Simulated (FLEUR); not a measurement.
# MgSe (P1) in FLEUR: convergence with fermiSmearingEnergy

Aim: find how far fermiSmearingEnergy must go before the results for MgSe settle, at LDA. This setting moves, with any that are tied to it; all else stays.

Program: FLEUR MaX-R8.1 (later development tree). These are calculated values, not measurements. Logs are shortened: lines on timing, memory, paths and dates and some standing lists are left out, and cuts for length are marked.

## Step 1: The cell of the first run

The typed cell holds 2 atoms: a = 4.199 Å, b = 4.199 Å, c = 4.199 Å, α = 60.00°, β = 60.00°, γ = 60.00°.

The cell comes from a database or a generator and needn't be the stable form of this composition.

The cell isn't the ideal one: atoms moved at random.

## Step 2: With fermiSmearingEnergy 0.4 eV

File inp.xml:

```xml
<?xml version="1.0" encoding="UTF-8" standalone="no"?>
<fleurInput fleurInputVersion="0.39">
   <comment>
      MgSe                                                                                                
   </comment>
   <calculationSetup>
      <cutoffs Kmax="4.01" Gmax="12.4" GmaxXC="12.4" numbands="0"/>
      <scfLoop itmax="60" minDistance="0.00001" maxIterBroyd="15" imix="Anderson" alpha="0.05" precondParam="0.0" spinf="2.0" sdNocoIR="T"/>
      <coreElectrons ctail="T" frcor="F" kcrel="0" coretail_lmax="0"/>
      <xcFunctional name="vwn" relativisticCorrections="F"/>
      <magnetism jspins="1"/>
      <soc l_soc="F" theta="0.0" phi="0.0" spav="F"/>
      <expertModes spex="0" secvar="F"/>
      <geometryOptimization l_f="T" forcealpha="1.0" forcemix="BFGS" epsdisp="0.0005" epsforce="0.0002"/>
      <ldaU l_linMix="F" mixParam="0.05" spinf="1.0"/>
   </calculationSetup>
   <cell>
      <bzIntegration valenceElectrons="26.0" mode="hist" fermiSmearingEnergy="0.01469973">
         <kPointListSelection listName="default-1"/>
         <!-- k-points included here -->
         <xi:include xmlns:xi="http://www.w3.org/2001/XInclude" href="kpts.xml"> </xi:include>
      </bzIntegration>
      <!-- symmetry operations included here -->
      <xi:include xmlns:xi="http://www.w3.org/2001/XInclude" href="sym.xml"> </xi:include>
      <bulkLattice scale="1.0">
         <bravaisMatrix>
            <row-1>    0.0000000000000000     5.6104602257781799     5.6104602257781799</row-1>
            <row-2>    5.6104602257781799     0.0000000000000000     5.6104602257781799</row-2>
            <row-3>    5.6104602257781799     5.6104602257781799     0.0000000000000000</row-3>
         </bravaisMatrix>
      </bulkLattice>
   </cell>
   <atomSpecies>
      <species name="Selenium (Se)" element="Se" atomicNumber="34">
         <mtSphere radius="2.35" gridPoints="783" logIncrement="0.016"/>
         <atomicCutoffs lmax="9" lnonsphr="7"/>
         <electronConfig flipSpins="F">
            <coreConfig>(1s1/2) (2s1/2) (2p1/2) (2p3/2) (3s1/2) (3p1/2) (3p3/2)</coreConfig>
            <valenceConfig>(3d3/2) (3d5/2) (4s1/2) (4p1/2) (4p3/2)</valenceConfig>
            <stateOccupation state="(4p1/2)" spinUp="0.666667" spinDown="0.666667"/>
            <stateOccupation state="(4p3/2)" spinUp="1.333333" spinDown="1.333333"/>
         </electronConfig>
         <energyParameters s="4" p="4" d="4" f="4"/>
         <lo type="SCLO" l="2" n="3" eDeriv="0"/>
         <lo type="SCLO" l="0" n="4" eDeriv="2"/>
         <lo type="SCLO" l="1" n="4" eDeriv="2"/>
         <lo type="SCLO" l="3" n="4" eDeriv="2"/>
      </species>
      <species name="Magnesium (Mg)" element="Mg" atomicNumber="12">
         <mtSphere radius="2.07" gridPoints="691" logIncrement="0.016"/>
         <atomicCutoffs lmax="8" lnonsphr="6"/>
         <electronConfig flipSpins="F">
            <coreConfig>(1s1/2)</coreConfig>
            <valenceConfig>(2s1/2) (2p1/2) (2p3/2) (3s1/2)</valenceConfig>
         </electronConfig>
         <energyParameters s="3" p="2" d="3" f="4"/>
         <lo type="SCLO" l="0" n="2" eDeriv="0"/>
         <lo type="HELO" l="1" n="3" eDeriv="0"/>
         <lo type="HELO" l="1" n="3" eDeriv="1"/>
         <lo type="SCLO" l="2" n="3" eDeriv="2"/>
         <lo type="SCLO" l="3" n="4" eDeriv="2"/>
      </species>
   </atomSpecies>
   <atomGroups>
      <atomGroup species="Selenium (Se)">
         <relPos label="                   1">-.2556380000 -.2486560000 -.2491800000</relPos>
         <force calculate="T" relaxXYZ="TTT"/>
      </atomGroup>
      <atomGroup species="Magnesium (Mg)">
         <relPos label="                   2">-.0042110000 .0054250000 .0075020000</relPos>
         <force calculate="T" relaxXYZ="TTT"/>
      </atomGroup>
   </atomGroups>
   <output dos="F" band="F" slice="F">
      <checks vchk="F" cdinf="F"/>
      <bandDOS minEnergy="-.5*Htr" maxEnergy="0.5*Htr" sigma="0.015" storeEVData="T"/>
      <vacuumDOS vacdos="F" integ="F" star="F" nstars="0" locx1="0.0" locy1="0.0" locx2="0.0" locy2="0.0" nstm="0" tworkf="0.0"/>
      <unfoldingBand unfoldBand="F" supercellX="1" supercellY="1" supercellZ="1"/>
      <plotting iplot="0" polar="F">
         <plot TwoD="T" vec1="  1.0  0.0  0.0" vec2="  0.0  1.0  0.0" vec3="  0.0  0.0  1.0" zero="  0.0  0.0  0.0" file="plot"/>
      </plotting>
      <chargeDensitySlicing numkpt="0" minEigenval="0.0" maxEigenval="0.0" nnne="0" pallst="F"/>
      <specialOutput eonly="F"/>
      <moessbauerParams electricFieldGradient="T" isomerShift="T" coreHyperfine="T" valenceHyperfine="T"/>
      <magneticCircularDichroism mcd="F" energyLo="-10.0" energyUp="0.0"/>
   </output>
  <!-- We include the file relax.xml here to enable relaxations (see documentation) -->
  <xi:include xmlns:xi="http://www.w3.org/2001/XInclude" href="relax.xml"> <xi:fallback/> </xi:include>
</fleurInput>
```

File crystal.txt:

```
MgSe
&input cartesian=F /
0.0000000000  2.9689276942  2.9689276942
2.9689276942  0.0000000000  2.9689276942
2.9689276942  2.9689276942  0.0000000000
1.8897261246
1.0 1.0 1.0

2
34 0.7443620000  0.7513440000  0.7508200000
12 -0.0042110000  0.0054250000  0.0075020000

&kpt div1=4 div2=4 div3=4 gamma=T /
```

Potentials or basis: all-electron, FLAPW.

The run is started by

```console
inpgen -f crystal.txt -profile fastHighL
# inp.xml edited to the form shown
fleur_MPI
```

It took 79 s on 1 thread of Intel Xeon 6975P-C (Granite Rapids), shared host; peak memory 0.17 GiB.

Results:

- Free energy: -71476.5867 eV
- Largest force: 0.193 eV/Å
- Band gap on the k mesh: 2.34 eV, direct
- Valence electrons inside the program's atomic spheres: Se 14.48; Mg 8.37 (radii Se 2.35, Mg 2.07 bohr)

## Step 3: With fermiSmearingEnergy 0.3 eV

Edit inp.xml of step 2 so:

```diff
@@ -17,3 +17,3 @@
    <cell>
-      <bzIntegration valenceElectrons="26.0" mode="hist" fermiSmearingEnergy="0.01469973">
+      <bzIntegration valenceElectrons="26.0" mode="hist" fermiSmearingEnergy="0.01102480">
          <kPointListSelection listName="default-1"/>
```

crystal.txt is that of step 2.

Potentials or basis: all-electron, FLAPW.

The run is started by

```console
inpgen -f crystal.txt -profile fastHighL
# inp.xml edited to the form shown
fleur_MPI
```

It took 74 s on 1 thread of Intel Xeon 6975P-C (Granite Rapids), shared host; peak memory 0.17 GiB.

Results:

```yaml
Free_energy: -71476.5803 eV
Largest_force: 0.194 eV/Å
Band_gap_on_the_k_mesh: 2.33 eV, direct
Valence_electrons_inside_the_program's_atomic_spheres: Se 14.48; Mg 8.37 (radii Se 2.35, Mg 2.07 bohr)
```

## Step 4: With fermiSmearingEnergy 0.2 eV

Edit inp.xml of step 3 so:

```diff
@@ -17,3 +17,3 @@
    <cell>
-      <bzIntegration valenceElectrons="26.0" mode="hist" fermiSmearingEnergy="0.01102480">
+      <bzIntegration valenceElectrons="26.0" mode="hist" fermiSmearingEnergy="0.00734986">
          <kPointListSelection listName="default-1"/>
```

crystal.txt is that of step 3.

The run is started by

```console
inpgen -f crystal.txt -profile fastHighL
# inp.xml edited to the form shown
fleur_MPI
```

Run time: 74 s. Hardware: 1 thread of Intel Xeon 6975P-C (Granite Rapids), shared host; peak memory 0.17 GiB.

What came out:

- Free energy: -71476.5787 eV
- Largest force: 0.194 eV/Å
- Band gap on the k mesh: 2.33 eV, direct
- Valence electrons inside the program's atomic spheres: Se 14.48; Mg 8.37 (radii Se 2.35, Mg 2.07 bohr)

## Step 5: With fermiSmearingEnergy 0.1 eV

Edit inp.xml of step 4 so:

```diff
@@ -17,3 +17,3 @@
    <cell>
-      <bzIntegration valenceElectrons="26.0" mode="hist" fermiSmearingEnergy="0.00734986">
+      <bzIntegration valenceElectrons="26.0" mode="hist" fermiSmearingEnergy="0.00367493">
          <kPointListSelection listName="default-1"/>
```

crystal.txt is that of step 4.

The run is started by

```console
inpgen -f crystal.txt -profile fastHighL
# inp.xml edited to the form shown
fleur_MPI
```

Wall time 74 s (1 thread of Intel Xeon 6975P-C (Granite Rapids), shared host); peak memory 0.17 GiB.

What came out:

| Property | Result |
| --- | --- |
| Free energy | -71476.5786 eV |
| Largest force | 0.194 eV/Å |
| Band gap on the k mesh | 2.33 eV, direct |
| Valence electrons inside the program's atomic spheres | Se 14.48; Mg 8.37 (radii Se 2.35, Mg 2.07 bohr) |

## Step 6: With fermiSmearingEnergy 0.05 eV

Edit inp.xml of step 5 so:

```diff
@@ -17,3 +17,3 @@
    <cell>
-      <bzIntegration valenceElectrons="26.0" mode="hist" fermiSmearingEnergy="0.00367493">
+      <bzIntegration valenceElectrons="26.0" mode="hist" fermiSmearingEnergy="0.00183747">
          <kPointListSelection listName="default-1"/>
```

crystal.txt is that of step 5.

Potentials or basis: all-electron, FLAPW.

The run is started by

```console
inpgen -f crystal.txt -profile fastHighL
# inp.xml edited to the form shown
fleur_MPI
```

It took 74 s on 1 thread of Intel Xeon 6975P-C (Granite Rapids), shared host; peak memory 0.17 GiB.

What came out:

```yaml
Free_energy: -71476.5786 eV
Largest_force: 0.194 eV/Å
Band_gap_on_the_k_mesh: 2.33 eV, direct
Valence_electrons_inside_the_program's_atomic_spheres: Se 14.48; Mg 8.37 (radii Se 2.35, Mg 2.07 bohr)
```

## Step 7: With fermiSmearingEnergy 0.025 eV

Edit inp.xml of step 6 so:

```diff
@@ -17,3 +17,3 @@
    <cell>
-      <bzIntegration valenceElectrons="26.0" mode="hist" fermiSmearingEnergy="0.00183747">
+      <bzIntegration valenceElectrons="26.0" mode="hist" fermiSmearingEnergy="0.00091873">
          <kPointListSelection listName="default-1"/>
```

crystal.txt is that of step 6.

The run is started by

```console
inpgen -f crystal.txt -profile fastHighL
# inp.xml edited to the form shown
fleur_MPI
```

Run time: 74 s. Hardware: 1 thread of Intel Xeon 6975P-C (Granite Rapids), shared host; peak memory 0.17 GiB.

Results:

```
Free energy                                           : -71476.5786 eV
Largest force                                         : 0.194 eV/Å
Band gap on the k mesh                                : 2.33 eV, direct
Valence electrons inside the program's atomic spheres : Se 14.48; Mg 8.37 (radii Se 2.35, Mg 2.07 bohr)
```

## Step 8: With fermiSmearingEnergy 0.01 eV

Edit inp.xml of step 7 so:

```diff
@@ -17,3 +17,3 @@
    <cell>
-      <bzIntegration valenceElectrons="26.0" mode="hist" fermiSmearingEnergy="0.00091873">
+      <bzIntegration valenceElectrons="26.0" mode="hist" fermiSmearingEnergy="0.00036749">
          <kPointListSelection listName="default-1"/>
```

crystal.txt is that of step 7.

Potentials or basis: all-electron, FLAPW.

The run is started by

```console
inpgen -f crystal.txt -profile fastHighL
# inp.xml edited to the form shown
fleur_MPI
```

The program printed:

```text
Welcome to FLEUR        (www.flapw.de)
      MaX-Release 8.1          (www.max-centre.eu)

 ========== k-point set info ==========
 Selected k-point list: default-1
 k-point list type: mesh
 4 x 4 x 4
 Number of k points: 36

 ------------Calculation Setup---------------------------
 Number of MPI-tasks      :            1
 Number of PE/node        :            1
 Number of OMP-threads    :            1
 Most efficient MPI parallelization for:
           1           2           3           4           6           9          12          18          36
 Additional eigenvalue parallelization possible
 Number of basis functions:          466
 Approximate size of matrices (H+S) per k-point:         0.006 GB
 --------------------------------------------------------
 Iteration:     1   Distance:       5.64808343 me/bohr^3
 Iteration:     2   Distance:       5.16999009 me/bohr^3
 Iteration:     3   Distance:       2.61142228 me/bohr^3
 Iteration:     4   Distance:       1.03143793 me/bohr^3
 Iteration:     5   Distance:       0.93935253 me/bohr^3
 Iteration:     6   Distance:       0.10693802 me/bohr^3
 Iteration:     7   Distance:       0.10467050 me/bohr^3
 Iteration:     8   Distance:       0.02155381 me/bohr^3
 Iteration:     9   Distance:       0.00582484 me/bohr^3
 Iteration:    10   Distance:       0.00404564 me/bohr^3
 Iteration:    11   Distance:       0.00020507 me/bohr^3
 Iteration:    12   Distance:       0.00025826 me/bohr^3
 Iteration:    13   Distance:       0.00001630 me/bohr^3
 Iteration:    14   Distance:       0.00000345 me/bohr^3
 Reset of history

 ********************************************************************
 Run finished successfully
 Stop message:
   Structural relaxation: new displacements generated
 ********************************************************************
```

out.xml (last iteration):

```text
<iteration numberForCurrentRun="   15" overallNumber="   15">
         <energyParameters units="Htr">
            <atomicEP atomType="1" spin="1" branch="4s" branchLowest="-7.46" branchHighest="0.17" value="-0.3537768417"/>
            <atomicEP atomType="1" spin="1" branch="4p" branchLowest="-5.25" branchHighest="0.84" value="-0.0139473988"/>
            <atomicEP atomType="1" spin="1" branch="4d" branchLowest="-1.60" branchHighest="2.00" value="0.2535209532"/>
            <atomicEP atomType="1" spin="1" branch="4f" branchLowest="-9.99" branchHighest="2.93" value="0.4202956952"/>
            <loAtomicEP atomType="1" spin="1" branch="3d" branchLowest="-9.99" branchHighest="-1.60" value="-1.6063266837"/>
            <loAtomicEP atomType="1" spin="1" branch="4s" branchLowest="-7.46" branchHighest="0.17" value="-0.3537768417"/>
            <loAtomicEP atomType="1" spin="1" branch="4p" branchLowest="-5.25" branchHighest="0.84" value="-0.0170046921"/>
            <loAtomicEP atomType="1" spin="1" branch="4f" branchLowest="-9.99" branchHighest="2.93" value="0.4202986084"/>
            <atomicEP atomType="2" spin="1" branch="3s" branchLowest="-2.62" branchHighest="2.07" value="-0.0076165836"/>
            <atomicEP atomType="2" spin="1" branch="2p" branchLowest="-9.99" branchHighest="-1.41" value="-1.4392260999"/>
            <atomicEP atomType="2" spin="1" branch="3d" branchLowest="-9.99" branchHighest="2.41" value="0.2767392157"/>
            <atomicEP atomType="2" spin="1" branch="4f" branchLowest="-9.99" branchHighest="4.61" value="0.4410541083"/>
            <loAtomicEP atomType="2" spin="1" branch="2s" branchLowest="-45.78" branchHighest="-2.62" value="-2.6398531693"/>
            <heloAtomicEP atomType="2" spin="1" branch="3p" branchLowest="1.39" branchHighest="1.39" value="1.3870418136"/>
            <heloAtomicEP atomType="2" spin="1" branch="3p" branchLowest="1.39" branchHighest="1.39" value="1.3870418136"/>
[... 86 lines left out ...]
            <FockExchangeEnergyValence value="0.0000000000"/>
            <FockExchangeEnergyCore value="0.0000000000"/>
            <atomTypeDependentContributions atomType="1">
               <electronNucleiInteractionDifferentMTs value="2924.6955070972"/>
               <MadelungTerm value="-12.9212671342"/>
            </atomTypeDependentContributions>
            <atomTypeDependentContributions atomType="2">
               <electronNucleiInteractionDifferentMTs value="236.5261204819"/>
               <MadelungTerm value="-4.7029469984"/>
            </atomTypeDependentContributions>
            <tkbTimesEntropy value="0.0000000000"/>
            <freeEnergy value="-2626.7158159127"/>
            <extrapolationTo0K value="-2626.7158159127"/>
         </totalEnergy>
         <totalForcesOnRepresentativeAtoms units="Htr/bohr">
            <forceTotal atomType="1" x="-2.793089" y="-2.832261" z="-2.829321" F_x="0.00286871" F_y="0.00209456" F_z="0.00129600"/>
            <forceTotal atomType="2" x="0.072526" y="0.018464" z="0.006811" F_x="-0.00286739" F_y="-0.00209364" F_z="-0.00129551"/>
         </totalForcesOnRepresentativeAtoms>
      </iteration>
```

It took 74 s on 1 thread of Intel Xeon 6975P-C (Granite Rapids), shared host; peak memory 0.17 GiB.

Results:

```
Free energy                                           : -71476.5786 eV
Largest force                                         : 0.194 eV/Å
Band gap on the k mesh                                : 2.33 eV, direct
Valence electrons inside the program's atomic spheres : Se 14.48; Mg 8.37 (radii Se 2.35, Mg 2.07 bohr)
```

## Step 9: Summary

| fermiSmearingEnergy | energy less the tightest run, at zero smearing (meV/atom) | gap on the mesh (eV) | SCF cycles | CPU time (s) | peak memory (GiB) |
| --- | --- | --- | --- | --- | --- |
| 0.4 eV | 6.05 | 2.337 | 16 | 79 | 0.17 |
| 0.3 eV | 1.51 | 2.333 | 15 | 74 | 0.17 |
| 0.2 eV | 0.14 | 2.332 | 15 | 74 | 0.17 |
| 0.1 eV | 0.00 | 2.332 | 15 | 74 | 0.17 |
| 0.05 eV | 0.00 | 2.332 | 15 | 74 | 0.17 |
| 0.025 eV | 0.00 | 2.332 | 15 | 74 | 0.17 |
| 0.01 eV | 0.00 | 2.332 | 15 | 74 | 0.17 |

Against the tightest run, the energy stays within 1 meV/atom from 0.2 eV on; the gap on the mesh stays within 0.01 eV from 0.4 eV on. The tightest run that finished is the yardstick and may itself not be fully converged.

Caveats: all runs use coarse meshes.
